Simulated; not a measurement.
# Gradients around a point defect in BaH2 with oxygen replacing H

Defect: oxygen replacing H, cell charge -1, 48 atoms; a supercell of BaH2 (space group Pnma) built from a computed structure from the Materials Project (it need not be an observed phase), with all atoms left at the host's positions.

```cif
data_structure
_symmetry_space_group_name_H-M 'P 1'
_symmetry_Int_Tables_number 1
_cell_length_a 11.2493
_cell_length_b 11.2493
_cell_length_c 11.2493
_cell_angle_alpha 105.068
_cell_angle_beta 136.393
_cell_angle_gamma 90.914
_cell_volume 902.43
loop_
_atom_site_label
_atom_site_type_symbol
_atom_site_fract_x
_atom_site_fract_y
_atom_site_fract_z
_atom_site_occupancy
Ba1 Ba 0.31856 0.57382 0.50526 1
Ba2 Ba 0.81856 0.07382 0.50526 1
Ba3 Ba 0.81856 0.57382 0.00526 1
Ba4 Ba 0.31856 0.07382 0.00526 1
Ba5 Ba 0.68144 0.42618 0.49474 1
Ba6 Ba 0.18144 0.92618 0.49474 1
Ba7 Ba 0.18144 0.42618 0.99474 1
Ba8 Ba 0.68144 0.92618 0.99474 1
Ba9 Ba 0.18144 0.18670 0.25526 1
Ba10 Ba 0.68144 0.68670 0.25526 1
Ba11 Ba 0.68144 0.18670 0.75526 1
Ba12 Ba 0.18144 0.68670 0.75526 1
Ba13 Ba 0.81856 0.81330 0.74474 1
Ba14 Ba 0.31856 0.31330 0.74474 1
Ba15 Ba 0.31856 0.81330 0.24474 1
Ba16 Ba 0.81856 0.31330 0.24474 1
H17 H 0.46541 0.60449 0.38908 1
H18 H 0.96541 0.10449 0.38908 1
H19 H 0.96541 0.60449 0.88908 1
H20 H 0.46541 0.10449 0.88908 1
H21 H 0.53459 0.39551 0.61092 1
H22 H 0.03459 0.89551 0.61092 1
H23 H 0.03459 0.39551 0.11092 1
H24 H 0.53459 0.89551 0.11092 1
H25 H 0.53459 0.42367 0.13908 1
H26 H 0.03459 0.92367 0.13908 1
H27 H 0.03459 0.42367 0.63908 1
H28 H 0.53459 0.92367 0.63908 1
H29 H 0.46541 0.57633 0.86092 1
H30 H 0.96541 0.07633 0.86092 1
H31 H 0.96541 0.57633 0.36092 1
H32 H 0.46541 0.07633 0.36092 1
O33 O 0.83922 0.64167 0.55246 1
H34 H 0.33922 0.14167 0.55246 1
H35 H 0.33922 0.64167 0.05246 1
H36 H 0.83922 0.14167 0.05246 1
H37 H 0.16078 0.35833 0.44754 1
H38 H 0.66078 0.85833 0.44754 1
H39 H 0.66078 0.35833 0.94754 1
H40 H 0.16078 0.85833 0.94754 1
H41 H 0.66078 0.71324 0.80246 1
H42 H 0.16078 0.21324 0.80246 1
H43 H 0.16078 0.71324 0.30246 1
H44 H 0.66078 0.21324 0.30246 1
H45 H 0.33922 0.28676 0.19754 1
H46 H 0.83922 0.78676 0.19754 1
H47 H 0.83922 0.28676 0.69754 1
H48 H 0.33922 0.78676 0.69754 1
```

Atom numbers follow the list; atoms alike are taken as one site, whose name carries the number of the first.

The defect sits at fractional position (0.8392, 0.6417, 0.5525).

The numbers come from a DFT calculation (PBE, plane waves and PAW, scalar-relativistic, 420 eV cutoff, Γ-centred 3×3×3 k-points, Fermi–Dirac smearing 0.01 eV, cell charge -1).

V_zz is the principal component of the electric field gradient with the largest magnitude, η = (V_xx − V_yy)/V_zz and C_Q = eQV_zz/h.

Moments used: Q(17O) = -25.58 mb; Q(137Ba) = 236.0 mb; Q(2H) = 2.858 mb.

The last gradient column comes from a run on the pure host: its own cell of 12 atoms at the same lattice, PBE, 4×7×4 k-points, atoms as given. Small differences can come from the two k-meshes.

Task: What gradients do the nuclei at and around the defect feel?

Result: The run is not spin-polarised.

```csv
site,atoms alike,distance (Å),V_zz (10²¹ V/m²),η,C_Q (MHz),V_zz (η) in the pure host
O,1,0.00,1.15,0.70,-0.711,H 0.057 (0.52)
Ba5,1,2.61,-11.47,0.44,-65.4,5.09 (0.88)
Ba10,2,2.63,-9.62,0.97,-54.9,5.09 (0.88)
Ba13,1,2.65,-5.53,0.21,-31.6,5.09 (0.88)
H38,2,3.10,0.064,0.59,0.004,0.057 (0.52)
H17,2,3.10,-0.035,0.29,-0.002,-0.027 (0.34)
H25,2,3.18,-0.023,0.86,-0.002,-0.027 (0.34)
H22,1,3.19,-0.040,0.12,-0.003,-0.027 (0.34)
H31,1,3.29,-0.023,0.63,-0.002,-0.027 (0.34)
Ba9,2,6.70,5.04,0.96,28.8,5.09 (0.88)
H34,1,7.89,0.057,0.52,0.004,0.057 (0.52)
```

The nearest sites are listed, then the nearest (where missing) and the farthest of each element: 11 of 35 sites, with |V_zz| up to 5.48 on the others.

Against the pure host, among the host's own atoms, the gradient tensor moves most on Ba10 at 2.63 Å, by 7.12 along its most changed direction (V_zz from 5.09 to -9.62, now along another axis); on H34, the farthest listed (7.89 Å), it moves by 0.00. On Ba5, Ba10 and Ba13 the largest value lies along another axis than in the host, so the two V_zz can't be compared directly.

The impurity has 4 Ba at 2.61–2.65 Å.

The defect repeats with the cell of 48 atoms, so it feels its images. Ba9 and H34 lie about as near to a second image as to the first, so V_zz and η there (zeros too) aren't those beside a lone defect. A uniform background compensates the cell's charge. Without spin–orbit coupling (the program notes it for Ba) the gradients can shift by some per cent, and by up to a factor of two, as the program warns. The neighbours have not yet relaxed around the defect (largest force 1.3 eV/Å), and relaxing can change the values around it severalfold. Where η is near 1 the sign of V_zz means little.

The run took 5.7 min of wall time (5.7 min of CPU time) and 1.9 GiB at its peak, on 1 thread of Arm Neoverse V1 (aarch64; 8 cores open to the job, memory cap 3.0 GiB, no GPU), a shared host with a load of 0.5 a core.
